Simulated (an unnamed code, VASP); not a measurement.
**Two plane-wave programs on Na2S**

INCAR

```
SYSTEM = Na2S
PREC = Accurate
ENCUT = 600
EDIFF = 1E-7
ISMEAR = 0
SIGMA = 0.02
LREAL = .False.
LASPH = .True.
NELM = 80
ALGO = Normal
ISIF = 3
LWAVE = .False.
LCHARG = .False.
GGA = PS
IBRION = 2
NSW = 80
EDIFFG = -0.01
```

The input KPOINTS:

```
regular mesh
0
Gamma
  8 8 8
  0 0 0
```

File POSCAR:

```
Na2S
1.0
    0.0000000000      3.2510265365      3.2510265365
    3.2510265365      0.0000000000      3.2510265365
    3.2510265365      3.2510265365      0.0000000000
Na S
2 1
Direct
    0.2500000000      0.2500000000      0.2500000000
    0.7500000000      0.7500000000      0.7500000000
    0.0000000000      0.0000000000      0.0000000000
```

Input for the unnamed code:

```yaml
crystal:
  lattice:
    - [0.0, 3.2510265365, 3.2510265365]
    - [3.2510265365, 0.0, 3.2510265365]
    - [3.2510265365, 3.2510265365, 0.0]
  atoms:
    - { symbol: Na, position: [0.25, 0.25, 0.25] }
    - { symbol: Na, position: [0.75, 0.75, 0.75] }
    - { symbol: S, position: [0.0, 0.0, 0.0] }
basis:
  ecutwfc: 420
kpoints:
  mp_grid: { grid: [8, 8, 8] }
hamiltonian:
  xc: pbesol
scf:
  occupations: { method: gaussian, width: 0.02 }
output:
  forces: true
  stress: true
  eigenvalues: true
relax:
  adjacent_minimum: "off"
  f_tol: 0.01
  max_steps: 60
  cell: { stress_tol: 0.1 }
```

Alike in both runs: task relaxation of cell and atoms; functional PBEsol; k mesh 8 × 8 × 8; occupations gaussian, width 0.02 eV; no spin polarisation.

```csv
,VASP,unnamed code
version,VASP 6.6.1,unnamed code
potentials or method,"VASP PAW PBE potentials, release 64 (Na_pv, S)","scalar-relativistic, plane waves, PAW"
plane-wave cutoff (eV),600,420
valence electrons in the cell,20,24
```

```tsv
	VASP	unnamed code	unnamed code less VASP
gap on the k mesh at the Fermi level, each at its own relaxed structure (eV)	2.42	2.43	+0.004
relaxed volume (Å³/atom)	22.91	22.91	0.000
relaxed cell length with the largest relative difference (Å)	4.598	4.598	0.0000
```

The two sets of potentials don't hold the same shells in valence.

Caveats: the relaxation stopped at its first step, so nothing moved; the PAW data sets were made with another functional, which shifts forces and pressure a little (VASP). A k mesh can miss the band edges.
